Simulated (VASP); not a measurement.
# MnO2 (P-3m1) in VASP: notebook

One crystal, MnO2, is run at these levels: revPBE+D3, r2SCAN; tasks: relaxation of the atoms, single point.

Everything below comes from runs of VASP 6.6.1. Logs are shortened: lines on timing, memory, paths and dates and some standing lists are left out, and cuts for length are marked.

## 1. Starting point

The structure is trigonal, space group P-3m1 (No. 164). The conventional cell has a = 2.857 Å, b = 2.857 Å, c = 4.601 Å, α = 90.00°, β = 90.00°, γ = 120.00°. Mn (site symmetry -3m) is surrounded by 6 O at 1.90 Å. Around O (site symmetry 3m) lie 3 Mn at 1.90 Å.

Measurements of this composition are mostly on another form, of space group No. 136.

## 2. Relaxation of the atoms, revPBE+D3 (atoms moved at random, drawn with an rms of 0.05 Å)

Input file INCAR:

```
PREC = Accurate
ENCUT = 600
EDIFF = 1E-6
ISMEAR = 0
SIGMA = 0.05
LREAL = False
LASPH = True
NELM = 100
ALGO = Normal
ISIF = 2
LWAVE = False
LCHARG = False
GGA = RE
IVDW = 11
IBRION = 2
NSW = 60
EDIFFG = -0.01
```

Input file KPOINTS:

```
Automatic mesh
0
Gamma
  11 11 6
```

Input file POSCAR:

```
MnO2
1.0
    2.8565781804      0.0000000000      0.0000000000
   -1.4282890902      2.4738692722      0.0000000000
    0.0000000000      0.0000000000      4.6013740589
Mn O
1 2
Selective dynamics
Direct
   -0.0282480000     -0.0138430000      0.5050870000  F F F
    0.3461540000      0.6677230000      0.7044410000  T T T
    0.6862270000      0.3347620000      0.3077070000  T T T
```

Potentials or basis: VASP PAW PBE potentials, release 64 (Mn_sv_GW, O_GW).

Command:

```
cat potpaw_PBE.64/Mn_sv_GW/POTCAR potpaw_PBE.64/O_GW/POTCAR > POTCAR
mpirun -np 1 vasp_std > vasp.out
```

OUTCAR:

```text
PREC = Accurate
   ENCUT = 600
   EDIFF = 1E-6
   ISMEAR = 0
   LREAL = False
   LASPH = True
   NELM = 100
   ISIF = 2
   GGA = RE
   IVDW = 11
   IBRION = 2
   NSW = 60
   EDIFFG = -0.01
 IVDW          = 11

 ion  position               nearest neighbor table
   1  0.972  0.986  0.505-   2 1.80   3 1.81   3 1.85   2 1.92   2 1.95   3 1.99
   2  0.346  0.668  0.704-   1 1.80   1 1.92   1 1.95
   3  0.686  0.335  0.308-   1 1.81   1 1.85   1 1.99

  LATTYP: Found a hexagonal cell.
 ALAT       =     2.8565781804
 C/A-ratio  =     1.6107992739

  Lattice vectors:

 A1 = (   2.8565781804,   0.0000000000,   0.0000000000)
 A2 = (  -1.4282890902,   2.4738692722,   0.0000000000)
 A3 = (   0.0000000000,   0.0000000000,   4.6013740589)

Analysis of symmetry for initial positions (statically):
=====================================================================
 Subroutine PRICEL returns:
 Original cell was already a primitive cell.

 Routine SETGRP: Setting up the symmetry group for a
 hexagonal supercell.

 Subroutine GETGRP returns: Found  1 space group operations
 (whereof  1 operations were pure point group operations)
 out of a pool of 24 trial point group operations.

The static configuration has the point symmetry C_1 .

Analysis of symmetry for dynamics (positions and initial velocities):
=====================================================================
 Subroutine PRICEL returns:
 Original cell was already a primitive cell.

 Routine SETGRP: Setting up the symmetry group for a
 hexagonal supercell.

 Subroutine GETGRP returns: Found  1 space group operations
 (whereof  1 operations were pure point group operations)
 out of a pool of 24 trial point group operations.

The dynamic configuration has the point symmetry C_1 .

Analysis of constrained symmetry for selective dynamics:
=====================================================================
 Subroutine PRICEL returns:
 Original cell was already a primitive cell.

 Routine SETGRP: Setting up the symmetry group for a
 hexagonal supercell.

 Subroutine GETGRP returns: Found  1 space group operations
 (whereof  1 operations were pure point group operations)
 out of a pool of 24 trial point group operations.

The constrained configuration has the point symmetry C_1 .

 Subroutine INISYM returns: Found  1 space group operations
 (whereof  1 operations are pure point group operations),
 and found     1 'primitive' translations

----------------------------------------------------------------------------------------

                                     Primitive cell

  volume of cell :      32.5170

  direct lattice vectors                    reciprocal lattice vectors
     2.856578180  0.000000000  0.000000000     0.350069187  0.202112539  0.000000000
    -1.428289090  2.473869272  0.000000000     0.000000000  0.404225078  0.000000000
     0.000000000  0.000000000  4.601374059     0.000000000  0.000000000  0.217326387

  length of vectors
     2.856578180  2.856578180  4.601374059     0.404225078  0.404225078  0.217326387

  position of ions in fractional coordinates (direct lattice)
     0.971752000  0.986157000  0.505087000
     0.346154000  0.667723000  0.704441000
     0.686227000  0.334762000  0.307707000

  ion indices of the primitive-cell ions
   primitive index   ion index
                 1           1
                 2           2
                 3           3

----------------------------------------------------------------------------------------

 KPOINTS: Automatic mesh

Automatic generation of k-mesh.
 Grid dimensions read from file:
 generate k-points for:   11   11    6

 Generating k-lattice:

  Cartesian coordinates                     Fractional coordinates (reciprocal lattice)
     0.031824472  0.018373867  0.000000000     0.090909091  0.000000000  0.000000000
     0.000000000  0.036747734  0.000000000     0.000000000  0.090909091  0.000000000
     0.000000000  0.000000000  0.036221065     0.000000000  0.000000000  0.166666667

  Length of vectors
     0.036747734  0.036747734  0.036221065

  Shift w.r.t. Gamma in fractional coordinates (k-lattice)
     0.000000000  0.000000000  0.000000000

 Subroutine IBZKPT returns following result:
 ===========================================

 Found    364 irreducible k-points:

 Following reciprocal coordinates:
            Coordinates               Weight
  0.000000  0.000000  0.000000      1.000000
  0.090909  0.000000  0.000000      2.000000
  0.000000  0.090909  0.000000      2.000000
 -0.090909  0.090909  0.000000      2.000000
  0.181818  0.000000  0.000000      2.000000
  0.000000  0.181818  0.000000      2.000000
[... 16 lines left out ...]
 -0.181818  0.272727  0.000000      2.000000
  0.090909  0.181818  0.000000      2.000000
 [... further k-points ...]
   k-points           NKPTS =    364   k-points in BZ     NKDIM =    364   number of bands    NBANDS=     17
   number of dos      NEDOS =    301   number of ions     NIONS =      3
   total plane-waves  NPLWV =  23040
   dimension x,y,z NGX =    24 NGY =   24 NGZ =   40
   dimension x,y,z NGXF=    48 NGYF=   48 NGZF=   80
   ions per type =               1   2
   NGX,Y,Z   is equivalent  to a cutoff of  13.97, 13.97, 14.45 a.u.
   NGXF,Y,Z  is equivalent  to a cutoff of  27.93, 27.93, 28.90 a.u.
 SYSTEM =  unknown system
   PREC   = accura    normal or accurate (medium, high low for compatibility)
   ISTART =      0    job   : 0-new  1-cont  2-samecut
   ICHARG =      2    charge: 1-file 2-atom 10-const
   ISPIN  =      1    spin polarized calculation?
   LNONCOLLINEAR =      F non collinear calculations
   LSORBIT =      F    spin-orbit coupling
   LASPH  =      T    aspherical Exc in radial PAW
   ENCUT  =  600.0 eV  44.10 Ry    6.64 a.u.   5.71  5.71  9.19*2*pi/ulx,y,z
   NELM   =    100;   NELMIN=  2; NELMDL= -5     # of ELM steps
   EDIFF  = 0.1E-05   stopping-criterion for ELM
   LREAL  =      F    real-space projection
   EDIFFG = -.1E-01   stopping-criterion for IOM
   NSW    =     60    number of steps for IOM
   IBRION =      2    ionic relax: 0-MD 1-quasi-New 2-CG
   NFREE  =      1    steps in history (QN), initial steepest desc. (CG)
   ISIF   =      2    stress and relaxation
   ISYM   =      2    0-nonsym 1-usesym 2-fastsym
   POTIM  = 0.5000    time-step for ionic-motion
   TEBEG  =    0.0;   TEEND  =   0.0 temperature during run
   PSTRESS=    0.0 pullay stress
   NELECT =      27.0000    total number of electrons
   NUPDOWN=      -1.0000    fix difference up-down
   EMIN   =  10.00;   EMAX   =-10.00  energy-range for DOS
   EFERMI =   0.00;   METHOD = LEGACY
   ISMEAR =     0;   SIGMA  =   0.05  broadening in eV -4-tet -1-fermi 0-gaus
   EFERMI_NEDOS =   21; number of points for ismear=-14 and -15
   IALGO  =     38    algorithm
   IMIX   =      4    mixing-type and parameters
     AMIX     =   0.40;   BMIX     =  1.00
     AMIX_MAG =   1.60;   BMIX_MAG =  1.00
  volume/ion in A,a.u.               =      10.84        73.15
  Fermi-wavevector in a.u.,A,eV,Ry     =   1.538719  2.907757 32.213913  2.367656
  Thomas-Fermi vector in A             =   2.645048
   LORBIT       =      0    0 simple, 1 ext, 2 COOP (PROOUT), +10 PAW based schemes
   GGA     = RE    functional components
   LHFCALC =     F    Hartree Fock is set to
   AEXX    =    0.0000 exact exchange contribution
   IVDW    =    11    specifies the selected vdW correction
   LEPSILON=     F    determine dielectric tensor
   LRPA    =     F    only Hartree local field effects (RPA)
 conjugate gradient relaxation of ions
 non-spin polarized calculation
 Gauss-broadening in eV      SIGMA  =   0.05
  energy-cutoff  :      600.00
  volume of cell :       32.52
 maximum number of plane-waves:      1098
   NGX = 11   NGY = 11   NGZ = 19

--------------------------------------- Ionic step        1  -------------------------------------------

 number of electron      27.0000004 magnetization

 Free energy of the ion-electron system (eV)
  ---------------------------------------------------
  ext. energy  EPLUGINS =         0.00000000
  ---------------------------------------------------
  free energy    TOTEN  =       -23.28354248 eV

  energy without entropy =      -23.27850371  energy(sigma->0) =      -23.28102309

------------------------ aborting loop because EDIFF is reached ----------------------------------------

 Edisp (eV)   -0.53962

 E8    (eV) :    -0.1996

  FORCE on cell =-STRESS in cart. coord.  units (eV):
  Direction    XX          YY          ZZ          XY          YZ          ZX
  --------------------------------------------------------------------------------------
  -------------------------------------------------------------------------------------
  Total       0.16614    -0.25602     0.69357     0.08039    -0.18660    -0.01372
  in kB       8.18627   -12.61444    34.17381     3.96121    -9.19405    -0.67620
  external pressure =        9.92 kB  Pullay stress =        0.00 kB
[... 100 lines left out ...]
  FREE ENERGIE OF THE ION-ELECTRON SYSTEM (eV)
  ---------------------------------------------------
  free  energy   TOTEN  =       -23.8537836576 eV

  energy  without entropy=      -23.8475215334  energy(sigma->0) =      -23.85065260

[... ionic steps 4 to 7 ...]

--------------------------------------- Ionic step        8  -------------------------------------------

 number of electron      27.0000003 magnetization

------------------------ aborting loop because EDIFF is reached ----------------------------------------

 Edisp (eV)   -0.54860

 E8    (eV) :    -0.2036
[... 71 lines left out ...]
  energy  without entropy=      -23.8485333191  energy(sigma->0) =      -23.85156725

--------------------------------------- Ionic step       10  -------------------------------------------

 number of electron      27.0000003 magnetization

 Free energy of the ion-electron system (eV)
  ---------------------------------------------------
  ext. energy  EPLUGINS =         0.00000000
  ---------------------------------------------------
  free energy    TOTEN  =       -23.30597376 eV

  energy without entropy =      -23.29985857  energy(sigma->0) =      -23.30291617

 E-fermi :   3.8570     XC(G=0): -10.6455

 val. band max:        3.8565861241   @ k =   0.0909   0.0909   0.3333
 cond. band min:       3.8581502287   @ k =   0.4545   0.1818  -0.3333
 fundamental gap:      0.0015641046
 Fermi energy:         3.8570122033

 k-point     1 :       0.0000    0.0000    0.0000
  band No.  band energies     occupation
      1     -76.4038      2.00000
      2     -45.0493      2.00000
      3     -45.0102      2.00000
      4     -44.9045      2.00000
      5     -16.3115      2.00000
      6     -14.1659      2.00000
[... 9 lines left out ...]
     16       6.9727      0.00000
     17       7.1054      0.00000
[... 443 lines left out ...]
      1     -76.3946      2.00000
      2     -45.1126      2.00000
      3     -45.0489      2.00000
      4     -44.8913      2.00000
      5     -15.6731      2.00000
      6     -14.3251      2.00000
[... 9 lines left out ...]
     16       6.3726      0.00000
     17       6.7168      0.00000

 [... further k-points ...]

------------------------ aborting loop because EDIFF is reached ----------------------------------------

 Edisp (eV)   -0.54868

 E8    (eV) :    -0.2037

  FORCE on cell =-STRESS in cart. coord.  units (eV):
  Direction    XX          YY          ZZ          XY          YZ          ZX
  --------------------------------------------------------------------------------------
  -------------------------------------------------------------------------------------
  Total      -1.21268    -1.42887    -0.51521     0.12369    -0.00762    -0.00546
  in kB     -59.75099   -70.40317   -25.38520     6.09448    -0.37559    -0.26919
  external pressure =      -51.85 kB  Pullay stress =        0.00 kB
[... 18 lines left out ...]
  FREE ENERGIE OF THE ION-ELECTRON SYSTEM (eV)
  ---------------------------------------------------
  free  energy   TOTEN  =       -23.8546515957 eV

  energy  without entropy=      -23.8485364077  energy(sigma->0) =      -23.85159400

 reached required accuracy - stopping structural energy minimisation
```

It took 20 min on 1 thread of Intel Xeon Platinum 8488C (Sapphire Rapids), shared host; peak memory 0.44 GiB.

What came out:

| Quantity | Value |
| --- | --- |
| Free energy | -23.8547 eV |
| Energy gained by relaxing | 10.5 meV/atom |
| Ionic steps | 10 |
| Pressure after relaxing | -5.2 GPa |
| Band gap on the k mesh | none (metal or under the smearing width) |
| Dispersion energy per atom | -0.183 eV |

Stress tensor (GPa, compression positive):
```
-5.98  0.61 -0.03
 0.61 -7.04 -0.04
-0.03 -0.04 -2.54
```

The path:
```csv
step,energy change (eV),largest force (eV/Å),pressure (GPa)
1,0.0000,0.7685,0.99
2,-0.0293,0.1898,-4.08
3,-0.0306,0.0750,-5.39
4,-0.0306,0.0753,-5.41
5,-0.0309,0.0596,-5.45
6,-0.0313,0.0469,-5.33
7,-0.0313,0.0456,-5.42
8,-0.0314,0.0302,-5.21
9,-0.0314,0.0227,-5.04
10,-0.0315,0.0161,-5.18
```

Final structure:
```
Mn O
1.0
     2.85658    0.00000    0.00000
    -1.42829    2.47387    0.00000
     0.00000    0.00000    4.60137
Mn O
1 2
Direct
  0.97175 0.98616 0.50509
  0.34330 0.66595 0.71170
  0.69387 0.34341 0.29642
```

Levels at points of the mesh, in eV from the Fermi level:
| k point | band 11 | band 12 | band 13 | band 14 | band 15 | band 16 | band 17 |
| --- | --- | --- | --- | --- | --- | --- | --- |
| (0.00, 0.00, 0.00) | -2.32 | -1.81 | -0.61 | -0.53 | 0.73 | 3.12 | 3.25 |
| (0.00, 0.00, 0.50) | -2.42 | -2.34 | -0.63 | -0.56 | 0.90 | 3.15 | 3.30 |

Caveat: the PAW data sets were made with another functional, which shifts forces and pressure a little; an odd number of electrons without spin polarisation forces a metal; a magnetic or distorted state may lie lower; the run has no spin polarisation; semilocal functionals often make such compounds metallic where correlation or magnetic order opens a gap, which also shifts bond lengths; pairwise dispersion overbinds metals, which lowers pressure and volume.

## 3. Single point, r2SCAN, collinear spin, ferromagnetic start

Input file INCAR:

```
SYSTEM = MnO2
ADDGRID = .False.
ALGO = Normal
EDIFF = 1E-8
ENCUT = 900
ISIF = 2
ISMEAR = 0
ISPIN = 2
LASPH = .True.
LCHARG = .False.
LMAXMIX = 4
LMIXTAU = .True.
LORBIT = 11
LREAL = .False.
LWAVE = .False.
MAGMOM = 4 0 0
METAGGA = R2SCAN
NBANDS = 24
NELM = 100
PREC = Accurate
SIGMA = 0.02
```

Input file KPOINTS:

```
k-points
0
Gamma
  9 9 5
  0 0 0
```

Input file POSCAR:

```
MnO2
1.0
    2.8565781804      0.0000000000      0.0000000000
   -1.4282890902      2.4738692722      0.0000000000
    0.0000000000      0.0000000000      4.6013740589
Mn O
1 2
Direct
    0.0000000000      0.0000000000      0.5000000000
    0.3333333333      0.6666666667      0.7062925700
    0.6666666667      0.3333333333      0.2937074300
```

Potentials or basis: VASP PAW PBE potentials, release 64 (Mn_pv, O).

Command:

```
cat potpaw_PBE.64/Mn_pv/POTCAR potpaw_PBE.64/O/POTCAR > POTCAR
mpirun -np 1 vasp_std > vasp.out
```

Wall time 15 min (1 thread of Intel Xeon Platinum 8375C at 2.90GHz (Ice Lake), shared host); peak memory 0.31 GiB.

It converged, with:

```yaml
Free_energy: -32.5472 eV
Pressure: 0.5 GPa
Largest_force: 0.003 eV/Å
Band_gap_on_the_k_mesh: 1.89 eV, indirect (least direct gap 2.00 eV)
Net_moment: 3.00 μB per cell
Site_moments: Mn +2.93; O +0.01 μB
Valence_electrons_inside_the_program's_atomic_spheres: Mn 11.71; O 5.03
```

Forces on the atoms (eV/Å):
```
Mn   0.000  0.000  0.000
O    0.000  0.000 -0.003
O    0.000  0.000  0.003
```

Stress tensor (GPa, compression positive):
```
0.55 0.00 0.00
0.00 0.55 0.00
0.00 0.00 0.42
```

Levels at points of the mesh, in eV from the valence-band top:
Spin up:
```
           k point  band 12  band 13  band 14  band 15  band 16  band 17
(0.00, 0.00, 0.00)    -1.03    -0.80    -0.49     3.40     3.40     8.12
```
Spin down:
```tsv
k point	band 8	band 9	band 10	band 11	band 12	band 13	band 14	band 15
(0.00, 0.00, 0.00)	-4.79	-1.04	-1.04	-0.64	1.90	1.90	3.50	4.99
```

Caveat: the PAW data sets were made with another functional, which shifts forces and pressure a little; an odd mesh through Γ misses points on the zone boundary, where band edges often lie; a cell with one magnetic atom can't hold antiferromagnetic order, which such compounds often take.

## 4. Single point, r2SCAN, collinear spin, ferromagnetic start

Changes to INCAR since step 3:

```diff
@@ -3,4 +3,4 @@
 ALGO = Normal
-EDIFF = 1E-8
-ENCUT = 900
+EDIFF = 1E-6
+ENCUT = 220
 ISIF = 2
@@ -20,2 +20,2 @@
 PREC = Accurate
-SIGMA = 0.02
+SIGMA = 0.05
```

Input file KPOINTS:

```
k-points
0
Gamma
  3 3 2
  0 0 0
```

POSCAR is that of step 3.

Command:

```
cat potpaw_PBE.64/Mn_pv/POTCAR potpaw_PBE.64/O/POTCAR > POTCAR
mpirun -np 1 vasp_std > vasp.out
```

Run time: 26 s. Hardware: 1 thread of Intel Xeon Platinum 8375C at 2.90GHz (Ice Lake), shared host; peak memory 0.12 GiB.

The run converged, but a check on its numbers failed (symmetry, net force, bounds or a known fault of this set-up), so they aren't taken as properties of the crystal.

Caveat: the k mesh is coarse (spacing up to 0.85 Å⁻¹), so the values aren't converged; the cutoff lies under the usual one of these potentials, so the numbers hold a large basis-set error; the pressure on the cell as given is tens of GPa; the PAW data sets were made with another functional, which shifts forces and pressure a little; an odd mesh through Γ misses points on the zone boundary, where band edges often lie; a cell with one magnetic atom can't hold antiferromagnetic order, which such compounds often take.

## 5. For comparison

An earlier run on the cell as given: functional PBE; potentials or basis VASP PAW PBE potentials, release 64 (Mn_pv, O); cutoff 520 eV; k mesh 11 × 11 × 6; occupations fermi-dirac, width 0.05 eV; collinear spin, ferromagnetic start; starting moments [4.0, 0.0, 0.0] μB.

* Pressure: 5.8 GPa
* Largest force: 0.310 eV/Å
* Band gap on the k mesh: 0.81 eV, indirect (least direct gap 0.87 eV)
* Net moment: 3.00 μB per cell
* Site moments: Mn +2.83; O +0.04 μB
* Valence electrons inside the program's atomic spheres: Mn 11.75; O 5.00

## 6. Overview

| task | level | potentials or basis | spin | cell | k mesh | cutoff (eV) | smearing | atoms held fixed (from 0) | gap on the mesh (eV) | pressure (GPa) | moment (μB) |
| --- | --- | --- | --- | --- | --- | --- | --- | --- | --- | --- | --- |
| relaxation of the atoms | revPBE+D3 | VASP PAW PBE potentials, release 64 (Mn_sv_GW, O_GW) | off | atoms relaxed from: atoms moved at random, drawn with an rms of 0.05 Å | 11 × 11 × 6 | 600 | gaussian 0.05 eV | [0] | none | -5.2 | - |
| single point | r2SCAN | VASP PAW PBE potentials, release 64 (Mn_pv, O) | collinear, ferromagnetic start | as given | 9 × 9 × 5 | 900 | gaussian 0.02 eV | - | 1.89 | 0.5 | 3.00 |
| single point | PBE | VASP PAW PBE potentials, release 64 (Mn_pv, O) | collinear, ferromagnetic start | as given | 11 × 11 × 6 | 520 | fermi-dirac 0.05 eV | - | 0.81 | 5.8 | 3.00 |

Caveats: the PAW data sets were made with another functional, which shifts forces and pressure a little (some runs); an odd mesh through Γ misses points on the zone boundary, where band edges often lie (some runs); a cell with one magnetic atom can't hold antiferromagnetic order, which such compounds often take (some runs); an odd number of electrons without spin polarisation forces a metal (some runs); a magnetic or distorted state may lie lower (some runs); semilocal functionals often make such compounds metallic where correlation or magnetic order opens a gap, which also shifts bond lengths (some runs); pairwise dispersion overbinds metals, which lowers pressure and volume (some runs).

Absolute energies hang on the potentials; compare differences alone.
